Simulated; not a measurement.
Method: DFT PBE, scalar-relativistic, plane waves, PAW.

Plane waves to 420 eV, a k mesh through Γ of 12×12×10 on the computed 2-atom cell and Gaussian smearing (0.10 eV); no spin polarisation.

Structure with the computed forces (eV/Å) in the last three columns:

```xyz
2
Lattice="2.0248 1.0701 3.4100 -2.0248 1.0701 3.4100 0.0000 -2.4969 3.5247" Properties=species:S:1:pos:R:3:forces:R:3 pbc="T T T" pressure_GPa=0.55
Sb    0.0302   -0.1783    5.1724    0.1560    0.0000    0.0000
As   -0.0302    0.0000    0.0000   -0.1560    0.0000    0.0000
```

Stress tensor (GPa, compression positive):

```
-0.20  0.00  0.00
 0.00  2.32  3.45
 0.00  3.45 -0.47
```

Run time: the PBE single point behind this (2 atoms in its input) needed 17 s (wall time) on one thread (processor not recorded). The program was a development build.
